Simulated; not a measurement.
# AlTlSe2: one candidate structure, part 2 of 2

Where does AlTlSe2 go from the start given, structure reported for this formula (I4/mcm, No. 140)?

DFT PBE, scalar-relativistic, plane waves, PAW. The steps go on from the part before.

## Step 4: The relaxation

The COD entry's cell or inner coordinates are ideal or old and differ from later refinements, so a difference from it is no clean test against experiment.

File input.yaml:

```yaml
crystal:
  lattice:
    - [-4.1179134364, 4.1179134364, 3.2275280208]
    - [4.1179134364, -4.1179134364, 3.2275280208]
    - [4.1179134364, 4.1179134364, -3.2275280208]
  atoms:
    - { symbol: Al, position: [0.75, 0.25, 0.5] }
    - { symbol: Al, position: [0.25, 0.75, 0.5] }
    - { symbol: Tl, position: [0.25, 0.25, 0.0] }
    - { symbol: Tl, position: [0.75, 0.75, 0.0] }
    - { symbol: Se, position: [0.6572857307, 0.1572857307, 0.8145714614] }
    - { symbol: Se, position: [0.1572857307, 0.3427142693, 0.5] }
    - { symbol: Se, position: [0.3427142693, 0.8427142693, 0.1854285386] }
    - { symbol: Se, position: [0.8427142693, 0.6572857307, 0.5] }
basis:
  ecutwfc: 420
kpoints:
  mp_grid: { grid: [6, 6, 6] }
hamiltonian:
  xc: pbe
scf:
  occupations: { method: gaussian, width: 0.02 }
output:
  forces: true
  stress: true
  eigenvalues: true
relax:
  adjacent_minimum: "off"
  f_tol: 0.01
  max_steps: 80
  cell: { stress_tol: 0.05 }
```

Started as:

```console
> dft run input.yaml --threads 1 --pin off --max-ram 2560MiB --backend cpu --events-out ev --progress --plain --runs-dir out
```

The log of the run, cut to the lines that bear on the results:

```text
Warning: RAYON_NUM_THREADS=1 ignored (pool sized by the plan → 1); use --threads N
[...]
Pseudopotentials: kind: paw
Pseudopotential: Al, paw, valence charge 3, recommended cutoff 420 eV (normal), Al.paw
Pseudopotential: Tl, paw, valence charge 13, recommended cutoff 420 eV (normal), Tl.paw
Pseudopotential: Se, paw, valence charge 16, recommended cutoff 420 eV (normal), Se.paw
Functional definition: PBE
[...]
Crystal: 8 atoms, lattice volume = 218.919 Å³
Basis set: ecut = 420 eV, 4311 PW (Γ), exchange–correlation on 90×90×90 points (8 copies of the dense FFT grid, shifted against one another)
Bands: 58, of which v1, the nominal top of the filled ones, is band 48 counted from 1 (47 counted from 0)
Symmetry: 16 space group operations
Space group: I4/mcm (ITA 140), of the structure as read, at distance tolerance 6.0e-5 Å
k-points: 30 of 216
[...]
--- Relaxed structure (2 steps of the walk, 2 accepted, 1 SCFs on fresh bases) ---
  F+E_penalty+E_count = -45845.60594320 eV   max|allowed force component| = 8.709e-3 eV/Å   (the final SCF, on the basis selected at the relaxed cell)
  cell:  # Å, volume = 218.9780 Å³
    - [-4.126309686615238, 4.126309686615238, 3.215265589214848]
    - [4.126309686615238, -4.126309686615238, 3.215265589214848]
    - [4.126309686615238, 4.126309686615238, -3.215265589214848]
  atoms:
    - { symbol: Al, position: [0.75, 0.25, 0.49999999999999994] }
    - { symbol: Al, position: [0.25, 0.75, 0.49999999999999994] }
    - { symbol: Tl, position: [0.25, 0.25, -6.5822302315887554e-21] }
    - { symbol: Tl, position: [0.7500000000000001, 0.7500000000000001, -6.582230231588757e-21] }
    - { symbol: Se, position: [0.6571159816564991, 0.15711598165649915, 0.8142319633129982] }
    - { symbol: Se, position: [0.15711598165649912, 0.3428840183435008, 0.5] }
    - { symbol: Se, position: [0.34288401834350085, 0.8428840183435009, 0.1857680366870017] }
    - { symbol: Se, position: [0.8428840183435009, 0.6571159816564991, 0.5] }
```

It took 66 s on 1 thread of Arm Neoverse V1, shared host; peak memory 0.62 GiB.

Step by step:

| step | E - E(step 1) (eV/cell) | largest force component (eV/Å) | pressure (GPa) | volume (Å³) |
| --- | --- | --- | --- | --- |
| 1 | 0.0000 | 0.0209 | -0.08 | 218.92 |
| 2 | -0.0011 | 0.0087 | 0.00 | 218.98 |
| 3 | -0.0011 | 0.0087 | 0.00 | 218.98 |

Step 1 is the start. Step 3 repeats the geometry before it on a plane-wave basis chosen anew for that cell, so its energy need not be comparable with the rows above.

Lengths and angles in the start's conventional setting:

|  | before | after | change |
| --- | --- | --- | --- |
| a (Å) | 8.236 | 8.253 | +0.2 % |
| b (Å) | 8.236 | 8.253 | +0.2 % |
| c (Å) | 6.455 | 6.431 | -0.4 % |
| volume (Å³/atom) | 27.36 | 27.37 | 0.0 % |
| shortest distance (Å) | 2.441 | 2.439 | -0.1 % |
| space group (0.01 Å) | I4/mcm | I4/mcm | same |

Forces and stress were held to the start's 16 operations: a distortion of lower symmetry was not tested.

## Step 5: Changing settings: dr2_threshold 1.0e-09, accuracy low, ecutwfc left out

Edit input.yaml of step 4 so:

```diff
@@ -14,4 +14,2 @@
     - { symbol: Se, position: [0.8427142693, 0.6572857307, 0.5] }
-basis:
-  ecutwfc: 420
 kpoints:
@@ -22,6 +20,7 @@
   occupations: { method: gaussian, width: 0.02 }
+  convergence: { dr2_threshold: 1.0e-09 }
 output:
   forces: true
+  eigenvalues: true
   stress: true
-  eigenvalues: true
 relax:
@@ -31 +30,2 @@
   cell: { stress_tol: 0.05 }
+accuracy: low
```

Started as:

```console
> dft run input.yaml --threads 1 --pin off --max-ram 2560MiB --backend cpu --events-out ev --progress --plain --runs-dir out
```

The log of the run, cut to the lines that bear on the results:

```text
Warning: relax.cell: scf.convergence.dr2_threshold = 1e-9 eV is looser than the 8e-10 eV advised for a relaxation that steers and ends on the stress (1e-10 eV for each atom of the cell: 8). What an SCF threshold leaves in a stress goes as its square root, and in the free energy as the [...]
Warning: RAYON_NUM_THREADS=1 ignored (pool sized by the plan → 1); use --threads N
[...]
[... 5 set-up lines as earlier in the session ...]
[...]
Crystal: 8 atoms, lattice volume = 218.919 Å³
Basis set: ecut = 420 eV, 4311 PW (Γ), exchange–correlation on 90×90×90 points (8 copies of the dense FFT grid, shifted against one another)
Bands: 58, of which v1, the nominal top of the filled ones, is band 48 counted from 1 (47 counted from 0)
[... 1 set-up line as earlier in the session ...]
[...]
        0.000000       0.006533       0.000000
        0.000000       0.000000      -0.002047
  P = ⅓ Tr σ = 0.0037 GPa (0.037 kbar)
--- Band table (eV; the first three rows and the last of 30) ---
[...]
--- Relaxed structure (2 steps of the walk, 2 accepted, 1 SCFs on fresh bases) ---
  F+E_penalty+E_count = -45845.60594333 eV   max|allowed force component| = 8.690e-3 eV/Å   (the final SCF, on the basis selected at the relaxed cell)
  cell:  # Å, volume = 218.9782 Å³
    - [-4.126310796901685, 4.126310796901685, 3.2152675435540785]
    - [4.126310796901685, -4.126310796901685, 3.2152675435540785]
    - [4.126310796901685, 4.126310796901685, -3.2152675435540785]
  atoms:
    - { symbol: Al, position: [0.75, 0.25, 0.5] }
    - { symbol: Al, position: [0.25, 0.75, 0.5] }
    - { symbol: Tl, position: [0.25, 0.25, 3.2911151157943717e-21] }
    - { symbol: Tl, position: [0.7500000000000001, 0.7500000000000001, 3.2911151157943694e-21] }
    - { symbol: Se, position: [0.6571157017673744, 0.15711570176737438, 0.8142314035347489] }
    - { symbol: Se, position: [0.15711570176737436, 0.3428842982326256, 0.5] }
    - { symbol: Se, position: [0.3428842982326256, 0.8428842982326257, 0.1857685964652513] }
    - { symbol: Se, position: [0.8428842982326258, 0.6571157017673745, 0.5] }
```

It took 68 s on 1 thread of Arm Neoverse V1, shared host; peak memory 0.62 GiB.

| run | ending | energy change | pressure (GPa) | gap (eV) | force (eV/Å) | cycles | time |
| --- | --- | --- | --- | --- | --- | --- | --- |
| step 4 | converged | 0 | 0.0 | 0.59 | 0.01 | - | 66 s |
| variant | converged | 0.0 meV/atom | 0.0 | 0.59 | 0.01 | - | 68 s |

Same state: the changed convergence setting leaves the energy within 0.5 meV/atom.

## Step 6: Relaxation repeated

File input.yaml:

```yaml
crystal:
  lattice:
    - [-4.1263096866, 4.1263096866, 3.2152655892]
    - [4.1263096866, -4.1263096866, 3.2152655892]
    - [4.1263096866, 4.1263096866, -3.2152655892]
  atoms:
    - { symbol: Al, position: [0.75, 0.25, 0.5] }
    - { symbol: Al, position: [0.25, 0.75, 0.5] }
    - { symbol: Tl, position: [0.25, 0.25, 0.0] }
    - { symbol: Tl, position: [0.75, 0.75, 0.0] }
    - { symbol: Se, position: [0.6571159817, 0.1571159817, 0.8142319633] }
    - { symbol: Se, position: [0.1571159817, 0.3428840183, 0.5] }
    - { symbol: Se, position: [0.3428840183, 0.8428840183, 0.1857680367] }
    - { symbol: Se, position: [0.8428840183, 0.6571159817, 0.5] }
basis:
  ecutwfc: 420
kpoints:
  mp_grid: { grid: [8, 8, 8] }
hamiltonian:
  xc: pbe
scf:
  occupations: { method: gaussian, width: 0.02 }
output:
  forces: true
  stress: true
  eigenvalues: true
relax:
  adjacent_minimum: "off"
  f_tol: 0.01
  max_steps: 80
  cell: { stress_tol: 0.05 }
```

Started as:

```console
> dft run input.yaml --threads 1 --pin off --max-ram 2560MiB --backend cpu --events-out ev --progress --plain --runs-dir out
```

The log of the run, cut to the lines that bear on the results:

```text
Warning: RAYON_NUM_THREADS=1 ignored (pool sized by the plan → 1); use --threads N
[...]
[... 5 set-up lines as earlier in the session ...]
[...]
Crystal: 8 atoms, lattice volume = 218.978 Å³
Basis set: ecut = 420 eV, 4295 PW (Γ), exchange–correlation on 90×90×90 points (8 copies of the dense FFT grid, shifted against one another)
Bands: 58, of which v1, the nominal top of the filled ones, is band 48 counted from 1 (47 counted from 0)
[... 2 set-up lines as earlier in the session ...]
k-points: 59 of 512
[...]
--- Band table (eV; the first three rows and the last of 59) ---
[...]
--- Relaxed structure (1 steps of the walk, 1 accepted, 1 SCFs on fresh bases) ---
  F+E_penalty+E_count = -45845.60607863 eV   max|allowed force component| = 8.720e-3 eV/Å   (the final SCF, on the basis selected at the relaxed cell)
  cell:  # Å, volume = 218.9780 Å³
    - [-4.1263096866, 4.1263096866, 3.2152655892]
    - [4.1263096866, -4.1263096866, 3.2152655892]
    - [4.1263096866, 4.1263096866, -3.2152655892]
  atoms:
    - { symbol: Al, position: [0.7500000000000001, 0.24999999999999994, 0.5000000000000001] }
    - { symbol: Al, position: [0.24999999999999994, 0.7500000000000001, 0.5000000000000001] }
    - { symbol: Tl, position: [0.25, 0.25, 0.0] }
    - { symbol: Tl, position: [0.75, 0.75, 0.0] }
    - { symbol: Se, position: [0.657115981675, 0.15711598167500007, 0.81423196335] }
    - { symbol: Se, position: [0.15711598167500002, 0.342884018325, 0.5] }
    - { symbol: Se, position: [0.34288401832499993, 0.842884018325, 0.18576803664999997] }
    - { symbol: Se, position: [0.8428840183250002, 0.6571159816750001, 0.5] }
```

Wall time 82 s (1 thread of Arm Neoverse V1, shared host); peak memory 0.8 GiB.

Relaxation path:

| step | E - E(step 1) (eV/cell) | largest force component (eV/Å) | pressure (GPa) | volume (Å³) |
| --- | --- | --- | --- | --- |
| 1 | 0.0000 | 0.0087 | 0.00 | 218.98 |
| 2 | 0.0000 | 0.0087 | 0.00 | 218.98 |

Step 1 is the start. Step 2 repeats the geometry before it on a plane-wave basis chosen anew for that cell, so its energy need not be comparable with the rows above.

Lengths and angles in the start's conventional setting:

|  | before | after | change |
| --- | --- | --- | --- |
| a (Å) | 8.253 | 8.253 | 0.0 % |
| b (Å) | 8.253 | 8.253 | 0.0 % |
| c (Å) | 6.431 | 6.431 | 0.0 % |
| volume (Å³/atom) | 27.37 | 27.37 | 0.0 % |
| shortest distance (Å) | 2.439 | 2.439 | 0.0 % |
| space group (0.01 Å) | I4/mcm | I4/mcm | same |

The run keeps the 16 symmetry operations of the start, so it could not have lowered the symmetry.

## Step 7: Results

What follows sums up all 2 parts. Changes of volume or cell count from the first structure of part 1.

Formation energies count from the elements, computed with the same settings in runs not shown here.

```
                          quantity                                                                      value
               cell (conventional)  a = 8.253 Å, b = 8.253 Å, c = 6.431 Å, α = 90.00°, β = 90.00°, γ = 90.00°
                       space group                                                           I4/mcm (No. 140)
                            volume                                                              27.37 Å³/atom
                   gap on the mesh                                                                    0.60 eV
formation energy from the elements                                                             -0.747 eV/atom
```

**Reading.** The space group stayed I4/mcm, and from the first guess the volume went from 26.14 to 27.37 Å³/atom. With -0.75 eV/atom it lies under the elements, which doesn't yet make it stable against other compounds of them. These runs have no spin-orbit coupling; with Tl it would split and shift bands.

The gaps are Kohn-Sham values of a semilocal functional, not quasiparticle or optical gaps. Such gaps usually fall short of the measured ones; spin-orbit coupling, left out here, narrows gaps with Tl, so the two errors partly cancel.
